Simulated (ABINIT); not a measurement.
Here is an ABINIT 10.8.3 (patched build) calculation.

The input run.abi:

```
# Pseudopotentials
pp_dirpath "./"
pseudos "Mo.upf, Ti.upf"

# Structure
acell 5.3819279683 5.3819279683 8.0326994735
rprim
     0.5595419815    -0.8288020095     0.0000000000
     0.5595419815     0.8288020095     0.0000000000
     0.0000000000     0.0000000000     1.0000000000
ntypat 2
znucl 42 22
natom 2
typat 1 2
xred
     0.0084200000     0.0048070000     0.0056310000
     0.5007300000     0.4916300000     0.4988790000
chkprim 0
chksymtnons 0
tolsym 1.0e-6

# Plane-wave basis
ecut 42.0

# k points
kptopt 1
ngkpt 10 10 6
nshiftk 1
shiftk 0.0 0.0 0.0

# Exchange and correlation
ixc -116133

# Bands and occupations
nband 17
occopt 3
tsmear 0.00183747

# SCF cycle
nstep 100
tolvrs 1.0e-10

# Output
iomode 3
prtwf 0
prtden 0
prteig 0
prtebands 0
```

Potentials or basis: PseudoDojo NC SR PBEsol v0.4.1 standard.

Run with:

```sh
$ abinit run.abi > log 2>&1
```

(1) Estimate the pressure.

(2) Predict the largest force.

(3) What does it give for the band gap on the k mesh?

Answers

(1) -6.4 GPa.

(2) 0.250 eV/Å.

(3) none (metal or under the smearing width).

Timing: the PBEsol single point behind this (2 atoms in its input) took 9.8 min on one thread of Arm Neoverse V1. The host was shared with other jobs, which can slow a run.
